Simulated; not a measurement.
**TiO2: what each run costs**

Cell: 12 atoms, space group Pbcn, a = 4.515 Å, b = 5.497 Å, c = 4.939 Å, α = 90.00°, β = 90.00°, γ = 90.00°.

All runs are DFT with the program on 1 thread of Arm Neoverse V2 (aarch64; 8 cores open to the job, memory cap 3.0 GiB, no GPU), a shared host.

Question: Rank the runs by wall time, shortest first.
A. dielectric tensor by linear response, PBE, 420 eV, 4×4×4 k-points, fixed occupations
B. relaxation of the ions, PBE, 420 eV, 4×4×4 k-points, smearing 0.02 eV
C. core holes on 2 sites, PBE, 420 eV, 4×4×4 k-points, fixed occupations, 24 atoms

Answer: B (47 s, 0.49 GiB), A (3.6 min, 1.2 GiB), C (12 min, 1.6 GiB).
